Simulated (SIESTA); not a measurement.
MnPd under changes of volume

One of the cells (15.042 Å³/atom); the others are scaled copies at fixed shape and fractional positions:

```
CELL_PARAMETERS angstrom
3.11013 0.00000 0.00000
0.00000 3.11013 0.00000
0.00000 0.00000 3.11013
ATOMIC_POSITIONS crystal
Pd 0.50000 0.50000 0.50000
Mn 0.00000 0.00000 0.00000
```

The cell comes from a database or a generator and needn't be the stable form of this composition.

| Property | Result |
| --- | --- |
| Program | SIESTA 5.4.2 |
| Functional | LDA |
| Potentials or basis | PseudoDojo 0.4 standard (LDA files) |
| Basis | DZP (energy shift 0.003 Ry; two zetas on semicore shells) |
| Grid cutoff | 800 Ry |
| Energy shift | 0.003 Ry |
| k mesh | 7 × 7 × 7 |
| Occupations | fermi-dirac, width 0.05 eV |
| Spin | collinear spin, ferromagnetic start |
| Starting moments | [0.0, 4.0] μB |

```csv
volume (Å³/atom),energy over the lowest point (meV/atom),pressure (GPa),moment (μB per cell)
14.139,0.00,-2.1,4.35
14.440,6.14,-4.9,4.44
14.741,17.24,-7.5,4.49
15.042,33.38,-10.0,4.52
15.343,54.14,-12.3,4.53
15.644,79.10,-14.4,4.53
15.944,?,?,?
```

Task: What does the run at 15.944 Å³/atom give?

Result: Energy over the lowest point 107.75 meV/atom; pressure -16.1 GPa; moment 4.54 μB per cell.

Worked out: A Birch-Murnaghan fit of order 3 (a polynomial in V^(-2/3)) to the other rows has its minimum at 13.96 Å³/atom, just outside them, with B0 = V·E''(V) = 139 GPa (rough, since the energies scatter). It gives 108.11 meV/atom at 15.944 Å³/atom, against the run's 107.75, and -dE/dV = -16.5 GPa, against -16.1. A parabola through the other rows of the moment, of slope -0.139 μB per Å³/atom there, extrapolates to 4.50 μB, against the run's 4.54.

Energies are extrapolated to zero smearing.

Caveats: short orbitals over semicore shells can move pressures by several GPa; the basis of atomic orbitals isn't converged, which shifts pressures, moduli and gaps.

Timing: 7 timed runs behind this (LDA single point; inputs of 2 atoms) took 80 s to 1.8 min of wall time each (median 88 s), on one thread of Arm Neoverse V2. Launch command of the longest: `siesta < MnPd.fdf > MnPd.out 2>&1`. The hosts were shared with other jobs.
